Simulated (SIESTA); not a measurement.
# NiO2 under changes of volume

One of the cells (10.348 Å³/atom); the others are scaled copies at fixed shape and fractional positions:

```
CELL_PARAMETERS angstrom
2.43770 -1.40705 0.00000
2.43770 1.40705 0.00000
-1.60732 0.00000 4.52531
ATOMIC_POSITIONS crystal
Ni 0.00000 0.00000 0.00000
O 0.26200 0.26200 0.76900
O 0.73800 0.73800 0.23100
```

| Item | Value |
| --- | --- |
| Program | SIESTA 5.4.2 |
| Functional | LDA |
| Potentials or basis | PseudoDojo 0.4 standard (LDA files) |
| Basis | DZP (energy shift 0.003 Ry; two zetas on semicore shells) |
| Grid cutoff | 800 Ry |
| Energy shift | 0.003 Ry |
| k mesh | 8 × 8 × 4 |
| Occupations | fermi-dirac, width 0.05 eV |
| Spin | collinear spin, ferromagnetic start |
| Starting moments | [1.0, 0.0, 0.0] μB |

| volume (Å³/atom) | energy over the lowest point (meV/atom) | pressure (GPa) | gap on the mesh (eV) | largest force (eV/Å) |
| --- | --- | --- | --- | --- |
| 9.727 | 0.00 | -12.3 | 0.64 | 1.438 |
| 9.934 | ? | ? | ? | ? |
| 10.141 | 41.42 | -19.4 | 0.60 | 1.885 |
| 10.348 | 68.45 | -22.3 | 0.58 | 2.080 |
| 10.555 | 98.97 | -24.9 | 0.57 | 2.258 |
| 10.762 | 132.55 | -27.1 | 0.55 | 2.418 |
| 10.969 | 168.85 | -29.0 | 0.54 | 2.566 |

Q: What does the run at 9.934 Å³/atom give?

A: Energy over the lowest point 18.41 meV/atom; pressure -16.1 GPa; gap on the mesh 0.62 eV; largest force 1.671 eV/Å.

Worked out: A Birch-Murnaghan fit of order 3 (a polynomial in V^(-2/3)) to the other rows has no minimum within the range. It gives 18.43 meV/atom at 9.934 Å³/atom, against the run's 18.41, and -dE/dV = -16.1 GPa, against -16.1. A straight line through the other rows of the gap, of slope -0.836 eV per unit of ln V, gives 0.62 eV, against the run's 0.62.

Energies are extrapolated to zero smearing.

Caveats: short orbitals over semicore shells can move pressures by several GPa; the basis of atomic orbitals isn't converged, which shifts pressures, moduli and gaps; forces of over 1 eV/Å show positions far from the minimum, so gaps and moduli don't describe the material at rest.

A mesh can miss the band edges.

Timing: 7 timed runs behind this (LDA single point; inputs of 3 atoms) took 46 to 60 s of wall time each (median 57 s), on one thread of Arm Neoverse V2. Launch command of the longest: `siesta < NiO2.fdf > NiO2.out 2>&1`. The hosts were shared, so the times are rough.
